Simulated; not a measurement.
Input, command and steps of a relaxation.

```yaml
crystal:
  lattice:
    - [2.8166315438, 0.0, 0.0]
    - [0.0, 2.8166315438, 0.0]
    - [0.0, 0.0, 4.0755909596]
  atoms:
    - { symbol: Ti, position: [0.5, 0.5, 0.5] }
    - { symbol: Ga, position: [0.0, 0.0, 0.0] }
basis:
  ecutwfc: 500
kpoints:
  mp_grid: { grid: [14, 14, 10] }
hamiltonian:
  xc: r2scan
scf:
  occupations: { method: gaussian, width: 0.1 }
output:
  forces: true
  stress: true
  eigenvalues: true
relax:
  adjacent_minimum: "off"
  f_tol: 0.01
  max_steps: 60
  cell: { stress_tol: 0.1 }
```

```bash
dft run input.yaml --threads 1 --pin off --max-ram 2560MiB --backend cpu --events-out ev --progress --plain --runs-dir out
```

The calculation used DFT r2SCAN, scalar-relativistic, plane waves, PAW.

Of 5 frames 5 are shown, positions in Å and forces in eV/Å; the SCF threshold varies from step to step. Steps run on the plane waves of an earlier cell, with a Pulay correction in the pressure. The basis is chosen afresh for the last frame, the zero of the energies, and at times for earlier ones too; energy and pressure step there, also at an unchanged geometry.

```xyz
2
Lattice="2.8166 0.0000 0.0000 0.0000 2.8166 0.0000 0.0000 0.0000 4.0756" Properties=species:S:1:pos:R:3:forces:R:3 pbc="T T T" step=1 free_energy_over_end_meV_per_atom=14.12 pressure_GPa=-5.28
Ti    1.4083    1.4083    2.0378    0.0000    0.0000    0.0000
Ga    0.0000    0.0000    0.0000    0.0000    0.0000    0.0000
2
Lattice="2.7683 0.0000 0.0000 0.0000 2.7683 0.0000 0.0000 0.0000 3.9103" Properties=species:S:1:pos:R:3:forces:R:3 pbc="T T T" step=2 free_energy_over_end_meV_per_atom=5.20 pressure_GPa=4.14
Ti    1.3841    1.3841    1.9551    0.0000    0.0000    0.0000
Ga    0.0000    0.0000    0.0000    0.0000    0.0000    0.0000
2
Lattice="2.7934 0.0000 0.0000 0.0000 2.7934 0.0000 0.0000 0.0000 3.9670" Properties=species:S:1:pos:R:3:forces:R:3 pbc="T T T" step=3 free_energy_over_end_meV_per_atom=-0.30 pressure_GPa=-0.27
Ti    1.3967    1.3967    1.9835    0.0000    0.0000    0.0000
Ga    0.0000    0.0000    0.0000    0.0000    0.0000    0.0000
2
Lattice="2.7935 0.0000 0.0000 0.0000 2.7935 0.0000 0.0000 0.0000 3.9587" Properties=species:S:1:pos:R:3:forces:R:3 pbc="T T T" step=4 free_energy_over_end_meV_per_atom=-0.38 pressure_GPa=-0.01
Ti    1.3968    1.3968    1.9794    0.0000    0.0000    0.0000
Ga    0.0000    0.0000    0.0000    0.0000    0.0000    0.0000
2
Lattice="2.7935 0.0000 0.0000 0.0000 2.7935 0.0000 0.0000 0.0000 3.9587" Properties=species:S:1:pos:R:3:forces:R:3 pbc="T T T" step=5 free_energy_over_end_meV_per_atom=0.00 pressure_GPa=-0.03
Ti    1.3968    1.3968    1.9794    0.0000    0.0000    0.0000
Ga    0.0000    0.0000    0.0000    0.0000    0.0000    0.0000
```

Time: 70 s on 1 thread of Arm Neoverse V2, on a shared host, peak memory 0.51 GiB.